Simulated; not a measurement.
## BaTiO3 with Sn replacing Ti — gradients around a point defect

Defect: Sn replacing Ti, neutral cell, 20 atoms; a supercell of BaTiO3 (cubic perovskite type, Pm-3m) built from a measured structure from the Crystallography Open Database (COD), with all atoms left at the host's positions.

Space group Im-3m (No. 229); a = 8.0120 Å.

| site | Wyckoff | site symmetry | x | y | z |
| --- | --- | --- | --- | --- | --- |
| Ba | 8c | .-3m | 0.2500 | 0.2500 | 0.2500 |
| Sn | 2a | m-3m | 0.0000 | 0.0000 | 0.0000 |
| Ti | 6b | 4/mm.m | 0.0000 | 0.0000 | 0.5000 |
| O9 | 12e | 4m.m | 0.2500 | 0.0000 | 0.0000 |
| O10 | 12d | -4m.2 | 0.2500 | 0.0000 | 0.5000 |

One atom of each set is listed; the run and its k-mesh use a cell of 20 atoms with edges of 6.94, 6.94, 6.94 Å.

All values are calculated (DFT, PBE, plane waves and PAW, scalar-relativistic, 420 eV cutoff, Γ-centred 3×3×3 k-points, Fermi–Dirac smearing 0.01 eV), not measured.

Conventions: |V_zz| ≥ |V_yy| ≥ |V_xx|, η = (V_xx − V_yy)/V_zz, C_Q = eQV_zz/h.

Moments used: Q(17O) = -25.58 mb; Q(137Ba) = 236.0 mb; Q(47Ti) = 302.0 mb. A dash for C_Q marks nuclei without such a moment.

The last gradient column comes from a run on the pure host: its own cell of 5 atoms at the same lattice, PBE, 8×8×8 k-points, atoms as given. Small differences can come from the two k-meshes.

Problem. List the sites by distance from the defect with their parameters.

Solution. The run is not spin-polarised.

```csv
site,atoms alike,distance (Å),to the next image (Å),V_zz (10²¹ V/m²),η,C_Q (MHz),V_zz (η) in the pure host
Sn,1,0.00,6.94,0.00,–,–,Ti 0.00
O9,6,2.00,6.01,5.96,0.00,-3.68,2.60 (0.00)
Ba,4,3.47,3.47,1.03,0.00,5.87,0.00
Ti,3,4.01,4.01,0.61,0.00,4.48,0.00
O10,6,4.48,4.48,2.54,0.00,-1.57,2.60 (0.00)
```

Against the pure host, among the host's own atoms, the gradient tensor moves most on O9 at 2.00 Å, by 3.36 along its most changed direction (V_zz from 2.60 to 5.96); on O10, the farthest listed (4.48 Å), it moves by 0.06.

The impurity has 6 O at 2.00 Å. Its isomer shift, from the density at the nucleus and a line fitted to measured compounds (rms miss 0.12 mm/s), is -0.14 mm/s against SnO₂, with ΔE_Q = 0.00 mm/s.

The defect repeats with the cell of 20 atoms, so it feels its images. Ba, Ti and O10 lie about as near to a second image as to the first, so V_zz and η there (zeros too) aren't those beside a lone defect. This high-symmetry form of BaTiO3 is unstable when cold, to polar off-centring of Ti. The symmetry of the cell holds that distortion back, wholly or in part, and it would change the field gradients, the more the larger the distortion. Without spin–orbit coupling (the program notes it for Ba and Sn) the gradients can shift by some per cent, and by up to a factor of two, as the program warns. The cell keeps the host's lattice, and with the defect in it the PBE pressure is 7 GPa. The neighbours have not yet relaxed around the defect (largest force 1.9 eV/Å), and relaxing can change the values around it severalfold.

Timing: two timed runs behind this (inputs of 5 to 20 atoms) needed 13 s of wall time each, on one thread of Arm Neoverse N1 or Arm Neoverse V2. Launch command: `dft run input.yaml --threads 1 --pin off --max-ram 3072MiB --backend cpu --events-out ev --progress --plain --runs-dir out`. The machines were shared, so the times are rough. The program was a development build.
